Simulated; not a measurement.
**GaP: LAPW beside PAW**

Does the method matter for GaP? The same cell, functional and mesh are run with LAPW, all electrons, PAW on the default files and datasets made for this crystal.

Method: DFT PBE, scalar-relativistic.

## 1. The starting structure

Symmetry: F-43m, No. 216, cubic system. The conventional cell has a = 5.451 Å, b = 5.451 Å, c = 5.451 Å, α = 90.00°, β = 90.00°, γ = 90.00°. Ga (site symmetry -43m) is surrounded by 4 P at 2.36 Å. P (site symmetry -43m) has 4 Ga at 2.36 Å as nearest neighbours.

Structure file:

```cif
data_structure
_symmetry_space_group_name_H-M 'F-43m'
_symmetry_Int_Tables_number 216
_cell_length_a 5.4505
_cell_length_b 5.4505
_cell_length_c 5.4505
_cell_angle_alpha 90.000
_cell_angle_beta 90.000
_cell_angle_gamma 90.000
_cell_volume 161.92
loop_
_atom_site_label
_atom_site_type_symbol
_atom_site_symmetry_multiplicity
_atom_site_Wyckoff_symbol
_atom_site_fract_x
_atom_site_fract_y
_atom_site_fract_z
_atom_site_occupancy
Ga1 Ga 4 a 0.00000 0.00000 0.00000 1
P1 P 4 c 0.25000 0.25000 0.25000 1
```

The file gives the conventional cell by its symmetry; the runs use the cell typed in the input.

The cell is a deposited one (Crystallography Open Database entry 9008846); the temperature and pressure of the measurement aren't taken into account, and nothing was relaxed.

Atoms are numbered in the order of the input: Ga1, P2.

## 2. LAPW, all electrons

input.yaml

```yaml
crystal:
  lattice:
    - [0.0, 2.72525, 2.72525]
    - [2.72525, 0.0, 2.72525]
    - [2.72525, 2.72525, 0.0]
  atoms:
    - { symbol: Ga, position: [0.0, 0.0, 0.0] }
    - { symbol: P, position: [0.75, 0.75, 0.75] }
kpoints:
  mp_grid: { grid: [10, 10, 10] }
  band_path:
    path:
      - [0.0, 0.0, 0.0]
      - [-0.5, -0.5, 0.0]
      - [-0.375, -0.375, 0.25]
      - [-0.375, 0.0, 0.375]
      - [0.0, 0.0, 0.0]
      - [0.0, 0.0, 0.5]
      - [-0.5, -0.25, 0.25]
      - [-0.5, -0.5, 0.0]
    npoints: 14
scf:
  occupations: { method: fermi_dirac, width: 0.05 }
hamiltonian:
  xc: pbe
  pseudopotentials: { kind: all_electron, lapw: { basis_error: 0.0005 } }
output:
  forces: true
  stress: true
  eigenvalues: true
  populations: true
  dos: { projected: true, de: 0.2, e_range: [-14, 8] }
```

Run with:

```bash
$ dft run input.yaml --threads 1 --pin off --max-ram 3072MiB --backend cpu --events-out ev --progress --plain --runs-dir out
```

## 3. PAW on the default files

input.yaml, as its differences from that of step 2:

```diff
@@ -25,3 +25,3 @@
   xc: pbe
-  pseudopotentials: { kind: all_electron, lapw: { basis_error: 0.0005 } }
+  pseudopotentials: { kind: paw }
 output:
@@ -30,3 +30,9 @@
   eigenvalues: true
+  efg: { contact_densities: true }
   populations: true
+  bader: true
   dos: { projected: true, de: 0.2, e_range: [-14, 8] }
+  write_density: true
+  write_potential: true
+  elf: true
+  volumetric_format: npy
```

## 4. Datasets made for this crystal

input.yaml, as its differences from that of step 3:

```diff
@@ -20,3 +20,3 @@
       - [-0.5, -0.5, 0.0]
-    npoints: 14
+    npoints: 8
 scf:
@@ -25,3 +25,3 @@
   xc: pbe
-  pseudopotentials: { kind: paw }
+  pseudopotentials: { kind: all_electron, datasets: crystal }
 output:
@@ -31,8 +31 @@
   efg: { contact_densities: true }
-  populations: true
-  bader: true
-  dos: { projected: true, de: 0.2, e_range: [-14, 8] }
-  write_density: true
-  write_potential: true
-  elf: true
-  volumetric_format: npy
```

(Steps that only read results are left out.)

What does the calculation give? Wanted: pressure; gap; Bader charges; highest ELF.

**Answer**, as computed:

| quantity | value |
| --- | --- |
| pressure | LAPW 2.48, PAW 2.51, crystal datasets 2.48 GPa |
| gap (LAPW) | 1.59 eV, indirect from Γ to Γ–X |
| Bader charges (PAW) | Ga1 +0.84, P2 -0.84 e |
| highest ELF (PAW) | 0.91, 0.91 Å from P |

The pressure of 2.5 GPa pushes the cell to expand, with the atoms held in place. A gap opens: 1.59 eV, indirect from Γ to Γ–X. It is the Kohn-Sham gap of a semilocal functional, which mostly lies below the gap found in experiment. Measured gap of GaP: 2.34 eV (indirect; 10 K; quoted in “Stacking defects in GaP nanowires: Electronic structure and optical properties”, 2018, arxiv:1810.01194). This calculation gives 1.59 eV (-31.8 %). Semilocal functionals fall short of gaps. The calculation has no temperature and no excitons, and leaves out spin-orbit coupling. P 3p states make 77 % of the projected weight in the top eV of the valence band. The projection holds only the free atom's occupied shells (Ga 4s, Ga 4p, P 3s, P 3p in this range). PAW lies +0.02 GPa from LAPW in pressure and less than 0.01 eV in the gap.

**Sources of the measured values.**

“Stacking defects in GaP nanowires: Electronic structure and optical properties”, 2018, arxiv:1810.01194 quotes, for a bulk crystal of GaP at 10 K: band gap 2.34 eV (indirect).

Timing: 3 timed runs behind this (inputs of 2 atoms) took 9 to 21 s of wall time each, on one thread of Intel Xeon Platinum 8488C (Sapphire Rapids). The hosts were shared with other jobs. The program was a development build.
